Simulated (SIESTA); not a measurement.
The system is FeO.

```xyz
2
Lattice="-1.6021 1.6021 2.0834 1.6021 -1.6021 2.0834 1.6021 1.6021 -2.0834" Properties=species:S:1:pos:R:3 pbc="T T T"
Fe    0.0000    0.0000    0.0000
O     0.0000    0.0000    2.0834
```

The cell comes from a database or a generator and needn't be the stable form of this composition.

Base run:

| Item | Value |
| --- | --- |
| Program | SIESTA 5.4.2 |
| Functional | PBEsol |
| Potentials or basis | PseudoDojo 0.4 standard (PBEsol files) |
| Basis | DZP (energy shift 0.003 Ry; two zetas on semicore shells) |
| Grid cutoff | 800 Ry |
| Energy shift | 0.003 Ry |
| k mesh | 12 × 12 × 12 |
| Occupations | fermi-dirac, width 0.05 eV |
| Spin | collinear spin, ferromagnetic start |
| Starting moments | [3.0, 0.0] μB |

Its results: band gap on the k mesh none (metal or under the smearing width); pressure -15.8 GPa; net moment 4.00 μB per cell.

The run is repeated on the same cell with these changes: spin from collinear spin, ferromagnetic start to collinear spin, zero start; moments at the start from [3.0, 0.0] to [0.0, 0.0]. What comes out?

Band gap on the k mesh none (metal or under the smearing width); pressure -36.3 GPa; net moment 0.00 μB per cell.

Caveats: short orbitals over semicore shells can move pressures by several GPa; the basis of atomic orbitals isn't converged, which shifts pressures, moduli and gaps; semilocal functionals often make such compounds metallic where correlation or magnetic order opens a gap, which also shifts bond lengths; a cell with one magnetic atom can't hold antiferromagnetic order, which such compounds often take (some runs); the pressure on the cell as given is tens of GPa (some runs).

Of two timed runs behind this (PBEsol single point; inputs of 2 atoms), the shorter needed 76 s of wall time and the longer 93 s, on one thread of Arm Neoverse V2. Launch command: `siesta FeO.fdf > FeO.out 2>&1`. The hosts were shared with other jobs, which can slow a run.
